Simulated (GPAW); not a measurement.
# AlP (F-43m) in GPAW: further runs

The runs below take AlP through single point, with PBE.

Everything below comes from runs of GPAW 26.7.0. Logs are shortened: lines on timing, memory, paths and dates and some standing lists are left out, and cuts for length are marked. The log counts tension as positive stress, the text compression.

### Step 1. Starting point

It takes space group F-43m (No. 216, cubic). Conventional cell: a = 5.451 Å, b = 5.451 Å, c = 5.451 Å, α = 90.00°, β = 90.00°, γ = 90.00°. P (site symmetry -43m) has 4 Al at 2.36 Å as nearest neighbours. Around Al (site symmetry -43m) lie 4 P at 2.36 Å.

### Step 2. Single point, PBE (the cell as VASP's run set it)

run.py reads:

```python
from ase.dft.bandgap import bandgap
from ase.io import read, write
from ase.units import GPa
from gpaw import GPAW, PW

atoms = read('POSCAR')

calc = GPAW(mode=PW(600),
            xc='PBE',
            kpts={'size': (8, 8, 8), 'gamma': True},
            occupations={'name': 'methfessel-paxton', 'order': 0, 'width': 0.02},
            nbands=11,
            convergence={'density': 1e-05, 'energy': 1e-05},
            maxiter=150,
            txt='gpaw.txt')
atoms.calc = calc
energy = atoms.get_potential_energy()
forces = atoms.get_forces()
stress = atoms.get_stress()
calc.write('gs.gpw')
write('result.traj', atoms)
print(f'Energy: {energy:.6f} eV')
print('Forces (eV/A):')
print(forces.round(4))
print('Stress (GPa):', (stress / GPa).round(3))
print('Fermi level:', round(calc.get_fermi_level(), 4), 'eV')
print(f'Gap: {bandgap(calc)[0]:.4f} eV, direct: {bandgap(calc, direct=True)[0]:.4f} eV')
```

POSCAR reads:

```
AlP
1.0
    3.8544390600      0.0000000000      0.0000000000
    1.9272195300      3.3380421433      0.0000000000
    1.9272195300      1.1126807144      3.1471363139
P Al
1 1
Direct
    0.7500000000      0.7500000000      0.7500000000
    0.0000000000      0.0000000000      0.0000000000
```

Potentials or basis: GPAW PAW data sets (gpaw-data 1.2.1), pw.

Started as:

```
$ OMP_NUM_THREADS=1 python run.py
```

gpaw.txt:

```text
__  _  _
 | _ |_)|_||  |
 |__||  | ||/\| - 26.7.0

Input parameters:
  mode=PW(ecut=600.0),
  convergence={'density': 1e-05, 'energy': 1e-05},
  kpts=MonkhorstPack(size=(8, 8, 8), gamma=True),
  maxiter=150,
  nbands=11,
  occupations=Occupations(name='methfessel-paxton', order=0, width=0.02),
  xc=XC(name='PBE')

Diagonalizing LCAO Hamiltonian
Converting LCAO to pw mode

                        P

       Al

Atoms  # Å, Bohr magnetons
|   | symbol |        x |        y |        z |    initial magnetic moments |
|---|--------|----------|----------|----------|-----------------------------|
| 0 |      P | 5.781659 | 3.338042 | 2.360352 | ( 0.0000,  0.0000,  0.0000) |
| 1 |     Al | 0.000000 | 0.000000 | 0.000000 | ( 0.0000,  0.0000,  0.0000) |

Unit cell  # Å
| periodic |        x |        y |        z |  lengths |    angles |
|----------|----------|----------|----------|----------|-----------|
|      yes | 3.854439 | 0.000000 | 0.000000 | 3.854439 | 60.000000 |
|      yes | 1.927220 | 3.338042 | 0.000000 | 3.854439 | 60.000000 |
|      yes | 1.927220 | 1.112681 | 3.147136 | 3.854439 | 60.000000 |

Number of symmetries: 24
Symmetry operations  # r_c * U_cc + t_c -> r_c
|    | kind |            matrix            |
|----|------|------------------------------|
|  0 |  E   |  1, 0, 0,  0, 1, 0,  0, 0, 1 |
|  1 |  σ   |  1, 0, 0,  0, 0, 1,  0, 1, 0 |
|  2 |  σ   |  1, 0,-1,  0, 1,-1,  0, 0,-1 |
|  3 |  C3  |  1, 0,-1,  0, 0,-1,  0, 1,-1 |
|  4 |  C3  |  1,-1, 0,  0,-1, 1,  0,-1, 0 |
|  5 |  σ   |  1,-1, 0,  0,-1, 0,  0,-1, 1 |
|  6 |  σ   |  0, 1, 0,  1, 0, 0,  0, 0, 1 |
|  7 |  C3  |  0, 1, 0,  0, 0, 1,  1, 0, 0 |
|  8 |  C2  |  0, 1,-1,  1, 0,-1,  0, 0,-1 |
|  9 |  S4  |  0, 1,-1,  0, 0,-1,  1, 0,-1 |
| 10 |  C3  |  0, 0, 1,  1, 0, 0,  0, 1, 0 |
| 11 |  σ   |  0, 0, 1,  0, 1, 0,  1, 0, 0 |
| 12 |  S4  |  0, 0,-1,  1, 0,-1,  0, 1,-1 |
| 13 |  C3  |  0, 0,-1,  0, 1,-1,  1, 0,-1 |
| 14 |  S4  |  0,-1, 1,  1,-1, 0,  0,-1, 0 |
| 15 |  C2  |  0,-1, 1,  0,-1, 0,  1,-1, 0 |
| 16 |  C3  |  0,-1, 0,  1,-1, 0,  0,-1, 1 |
| 17 |  S4  |  0,-1, 0,  0,-1, 1,  1,-1, 0 |
| 18 |  S4  | -1, 1, 0, -1, 0, 1, -1, 0, 0 |
| 19 |  C3  | -1, 1, 0, -1, 0, 0, -1, 0, 1 |
| 20 |  C3  | -1, 0, 1, -1, 1, 0, -1, 0, 0 |
| 21 |  S4  | -1, 0, 1, -1, 0, 0, -1, 1, 0 |
| 22 |  σ   | -1, 0, 0, -1, 1, 0, -1, 0, 1 |
| 23 |  C2  | -1, 0, 0, -1, 0, 1, -1, 1, 0 |

BZ-sampling:
  Number of BZ points: 512
  Number of IBZ points: 29

  Monkhorst-Pack size: [8, 8, 8]
  Monkhorst-Pack shift: [0.0625, 0.0625, 0.0625]

K-points  # in reciprocal-cell coordinates
|     |                                coordinates |     weight |
|-----|--------------------------------------------|------------|
|   0 | (  0.00000000,   0.00000000,   0.00000000) | 0.00195312 |
|   1 | (  0.12500000,   0.12500000,   0.00000000) | 0.01171875 |
|   2 | (  0.12500000,   0.12500000,   0.12500000) | 0.01562500 |
|   3 | (  0.25000000,   0.12500000,   0.12500000) | 0.02343750 |
|   4 | (  0.25000000,   0.25000000,   0.00000000) | 0.01171875 |
|   5 | (  0.25000000,   0.25000000,   0.12500000) | 0.04687500 |
|   6 | (  0.25000000,   0.25000000,   0.25000000) | 0.01562500 |
|   7 | (  0.37500000,   0.25000000,  -0.37500000) | 0.04687500 |
|   8 | (  0.37500000,   0.25000000,   0.12500000) | 0.04687500 |
|   9 | (  0.37500000,   0.25000000,   0.25000000) | 0.04687500 |
| ... |                                            |            |
|  28 | (  0.50000000,   0.50000000,   0.50000000) | 0.00781250 |

Plane wave coefficients: 1365
Cutoff: 600.0 eV

Spin-components: 1 (collinear spins)
Bands:           11
Projectors:      10
Spin-degeneracy: 2
Datatype:        complex128

Parallelization:
  kpt:    1
  domain: 1
  band:   1

Density:
  Valence electrons: 8.0
  Components: 1
  Grid points: [24 24 24]
  Charge: 0.0  # |e|

Potential:
  Grid points: [24 24 24]

species:
  P:
    name:    Phosphorus
    Z:       15.0
    valence: 5
    core:    10
    charge:  0.0  # [|e|]
    compensation charges:
      type: gauss
      rc: 0.30  # [Å]
      lmax: 2
    cutoffs:
      filter: 1.69  # [Å]
      core: 1.81  # [Å]
    projectors
    | kind |    occ | energy [eV] | rcut [Å] |
    |------|--------|-------------|----------|
    |   3s |  2.000 |     -13.968 |    0.953 |
    |   3p |  3.000 |      -5.506 |    0.953 |
    |    s |        |      13.244 |    0.953 |
    |    p |        |      21.705 |    0.953 |
    |    d |        |       0.000 |    0.953 |

    Using partial waves for P as LCAO basis

  Al:
    name:    Aluminium
    Z:       13.0
    valence: 3
    core:    10
    charge:  0.0  # [|e|]
    compensation charges:
      type: gauss
      rc: 0.34  # [Å]
      lmax: 2
    cutoffs:
      filter: 1.91  # [Å]
      core: 2.36  # [Å]
    projectors
    | kind |    occ | energy [eV] | rcut [Å] |
    |------|--------|-------------|----------|
    |   3s |  2.000 |      -7.753 |    1.085 |
    |   3p |  1.000 |      -2.712 |    1.085 |
    |    s |        |      19.459 |    1.085 |
    |    p |        |      24.499 |    1.085 |
    |    d |        |       0.000 |    1.085 |

    Using partial waves for Al as LCAO basis

Reference energy: -15906.336924  # eV

eigensolver:
  PPCG
  Converge bands: occupied
  niter=2

density mixing:
  MSR1-Mixer
  Pratt-step length: 0.05
  Maximum mixing coefficient: 0.75
  Old densities: 10
  SVD Regularization: 0.005
  Good broyden scale: 1.0
  Trust region scale: 1.0
  Backstep threshold: 4.0
  History deletion threshold: 6.0
  Fourier metric: weight=20.0, sigma=0.015

occupation numbers:
  Methfessel-Paxton:
    width: 0.0200  # eV
    order: 0

poisson solver:
  ecut: 4800.0  # eV

xc functional:
  name: PBE with 2 nearest neighbor stencil

convergence criteria:
[... 6 lines left out ...]
|iter     | |      energy | eigst |  dens |
|---------|-|-------------|-------|-------|
|iter:   1| |  -10.567669 | -0.22 |       |
|iter:   2| |  -10.521382 | -2.33 | -0.78 |
|iter:   3| |  -10.323606 | -1.76 | -0.81 |
|iter:   4| |  -10.325454 | -3.28 | -1.48 |
|iter:   5| |  -10.325810 | -4.36 | -2.04 |
|iter:   6| |  -10.325848 | -5.84 | -2.76 |
|iter:   7| |  -10.325849c| -7.44c| -3.69 |
|iter:   8| |  -10.325849c| -8.63c| -4.20 |
|iter:   9| |  -10.325849c| -9.11c| -5.18c|

Converged in 9 steps
Energy contributions relative to reference atoms: (reference = -15906.336924)

Energy contributions:
  Kinetic:          15.285915
  Coulomb:         -13.371580
  Zero:             -0.021574
  External:          0.000000
  Xc:              -12.218609
  Entropy:          -0.000000
  Spinorbit:         0.000000
  ----------------------------
  Free energy:     -10.325849
  Extrapolated:    -10.325849

dipole moment: (-9.073000, -5.238299, -3.704037)  # |e|*Ang

Fermi level: 5.593
Eigenvalues  # (at kpt = [0.000, 0.000, 0.000])
| band index |      eig [eV] | occ [0-2] |
|------------|---------------|-----------|
|          0 |        -7.239 |     2.000 |
|          1 |         4.297 |     2.000 |
|          2 |         4.297 |     2.000 |
|          3 |         4.297 |     2.000 |
|          4 |         7.640 |     0.000 |
|          5 |         8.861 |     0.000 |
|          6 |         8.861 |     0.000 |
|          7 |         8.861 |     0.000 |
|          8 |        13.108 |     0.000 |
|          9 |        13.108 |     0.000 |
|         10 |        14.649 |     0.000 |

Gap: 1.567 eV
Transition (v -> c):
  (s=0, k=0, n=3, [0.00, 0.00, 0.00]) -> (s=0, k=24, n=4, [0.50, 0.50, 0.00])
Direct/indirect transitions are different
Direct gap: 3.343 eV
Transition at: (s=0, k=0, n=3, [0.00, 0.00, 0.00])

Forces  # eV/Ang
|       x |        y |        z |
|---------|----------|----------|
| 0.00000 | -0.00000 | -0.00000 |  # P    0
| 0.00000 | -0.00000 | -0.00000 |  # Al   1

Stress tensor  # eV/Ang^3
|         x |         y |         z |
|-----------|-----------|-----------|
| -0.018428 |  0.000000 |  0.000000 |
|  0.000000 | -0.018428 | -0.000000 |
|  0.000000 | -0.000000 | -0.018428 |

# Writing to gs.gpw (mode='')
```

It took 4.1 s on 1 thread of AMD EPYC 9R45 (Zen 5), shared host; peak memory 0.15 GiB.

What came out:

| Property | Result |
| --- | --- |
| Free energy | -10.3258 eV |
| Pressure | 3.0 GPa |
| Band gap on the k mesh | 1.57 eV, indirect (least direct gap 3.34 eV) |

Levels at points of the mesh, in eV from the valence-band top:
| k point | band 1 | band 2 | band 3 | band 4 | band 5 | band 6 | band 7 |
| --- | --- | --- | --- | --- | --- | --- | --- |
| (0.00, 0.00, 0.00) | -11.54 | 0.00 | 0.00 | 0.00 | 3.34 | 4.56 | 4.56 |
| (0.50, 0.50, 0.00) | -9.18 | -5.33 | -2.11 | -2.11 | 1.57 | 2.47 | 11.11 |
| (0.50, 0.50, 0.50) | -9.84 | -5.55 | -0.77 | -0.77 | 2.83 | 4.81 | 4.81 |

### Step 3. Single point, PBE

run.py reads:

```python
from ase import Atoms
from ase.dft.bandgap import bandgap
from ase.io import write
from ase.units import GPa
from gpaw import GPAW, PW

atoms = Atoms(['P', 'Al'],
              cell=[[0.0, 2.7255, 2.7255],
                    [2.7255, 0.0, 2.7255],
                    [2.7255, 2.7255, 0.0]],
              scaled_positions=[[0.75, 0.75, 0.75],
                                [0.0, 0.0, 0.0]],
              pbc=True)

calc = GPAW(mode=PW(1200),
            xc='PBE',
            kpts={'size': (8, 8, 8), 'gamma': True},
            occupations={'name': 'fermi-dirac', 'width': 0.05},
            nbands=11,
            convergence={'density': 1e-05, 'energy': 1e-05},
            maxiter=75,
            txt='gpaw.txt')
atoms.calc = calc
energy = atoms.get_potential_energy()
forces = atoms.get_forces()
stress = atoms.get_stress()
calc.write('gs.gpw')
write('result.traj', atoms)
print(f'Energy: {energy:.6f} eV')
print('Forces (eV/A):')
print(forces.round(4))
print('Stress (GPa):', (stress / GPa).round(3))
print('Fermi level:', round(calc.get_fermi_level(), 4), 'eV')
print(f'Gap: {bandgap(calc)[0]:.4f} eV, direct: {bandgap(calc, direct=True)[0]:.4f} eV')
```

Potentials or basis: GPAW PAW data sets (gpaw-data 1.2.1), pw.

Started as:

```
$ OMP_NUM_THREADS=1 python run.py
```

It took 12 s on 1 thread of Intel Xeon Platinum 8488C (Sapphire Rapids), shared host; peak memory 0.21 GiB.

It converged, with:

| Property | Result |
| --- | --- |
| Free energy | -10.3276 eV |
| Pressure | 3.0 GPa |
| Band gap on the k mesh | 1.57 eV, indirect (least direct gap 3.34 eV) |

Levels at points of the mesh, in eV from the valence-band top:
| k point | band 1 | band 2 | band 3 | band 4 | band 5 | band 6 | band 7 |
| --- | --- | --- | --- | --- | --- | --- | --- |
| (0.00, 0.00, 0.00) | -11.54 | 0.00 | 0.00 | 0.00 | 3.34 | 4.56 | 4.56 |
| (0.50, 0.50, 0.00) | -9.18 | -5.33 | -2.11 | -2.11 | 1.57 | 2.47 | 11.11 |
| (0.50, 0.50, 0.50) | -9.84 | -5.55 | -0.77 | -0.77 | 2.83 | 4.81 | 4.81 |

### Step 4. Single point, PBE

run.py reads:

```python
from ase.dft.bandgap import bandgap
from ase.io import read, write
from ase.units import GPa
from gpaw import GPAW, PW

atoms = read('AlP.cif')

calc = GPAW(mode=PW(600),
            xc='PBE',
            kpts={'size': (13, 13, 13), 'gamma': True},
            occupations={'name': 'fermi-dirac', 'width': 0.05},
            nbands=11,
            convergence={'density': 1e-05, 'energy': 1e-05},
            maxiter=50,
            txt='gpaw.txt')
atoms.calc = calc
energy = atoms.get_potential_energy()
forces = atoms.get_forces()
stress = atoms.get_stress()
calc.write('gs.gpw')
write('result.traj', atoms)
print(f'Energy: {energy:.6f} eV')
print('Forces (eV/A):')
print(forces.round(4))
print('Stress (GPa):', (stress / GPa).round(3))
print('Fermi level:', round(calc.get_fermi_level(), 4), 'eV')
print(f'Gap: {bandgap(calc)[0]:.4f} eV, direct: {bandgap(calc, direct=True)[0]:.4f} eV')
```

AlP.cif reads:

```cif
data_AlP
_cell_length_a 3.85443906
_cell_length_b 3.85443906
_cell_length_c 3.85443906
_cell_angle_alpha 60.00000000
_cell_angle_beta 60.00000000
_cell_angle_gamma 60.00000000
_space_group_name_H-M_alt 'P1'
_space_group_name_Hall 'P 1'
_space_group_IT_number 1
loop_
_space_group_symop_operation_xyz
'x,y,z'
loop_
_atom_site_label
_atom_site_type_symbol
_atom_site_symmetry_multiplicity
_atom_site_Wyckoff_symbol
_atom_site_fract_x
_atom_site_fract_y
_atom_site_fract_z
_atom_site_occupancy
P1 P 1 a 0.7500000000 0.7500000000 0.7500000000 1
Al1 Al 1 a 0.0000000000 0.0000000000 0.0000000000 1
```

Started as:

```
$ OMP_NUM_THREADS=1 python run.py
```

It took 19 s on 1 thread of Intel Xeon Platinum 8488C (Sapphire Rapids), shared host; peak memory 0.19 GiB.

Results (log left out):

```yaml
Free_energy: -10.3268 eV
Pressure: 2.9 GPa
Band_gap_on_the_k_mesh: 1.61 eV, indirect (least direct gap 3.34 eV)
```

Levels at points of the mesh, in eV from the valence-band top:
```tsv
k point	band 1	band 2	band 3	band 4	band 5	band 6	band 7
(0.00, 0.00, 0.00)	-11.54	0.00	0.00	0.00	3.34	4.57	4.57
```

Caveat: an odd mesh through Γ misses points on the zone boundary, where band edges often lie.

### Step 5. Overview

```tsv
cell	k mesh	cutoff (eV)	smearing	maxiter	other keys	gap on the mesh (eV)	pressure (GPa)
the cell as VASP's run set it	8 × 8 × 8	600	gaussian 0.02 eV	150	-	1.57	3.0
as given	8 × 8 × 8	1200	fermi-dirac 0.05 eV	75	several, not listed	1.57	3.0
as given	13 × 13 × 13	600	fermi-dirac 0.05 eV	50	several, not listed	1.61	2.9
```

Alike in all rows: task single point; level PBE; potentials or basis GPAW PAW data sets (gpaw-data 1.2.1), pw; no spin polarisation.

Caveats: an odd mesh through Γ misses points on the zone boundary, where band edges often lie (some runs).

Total energies depend on the potentials used, so only differences within one code and one set of settings carry meaning.
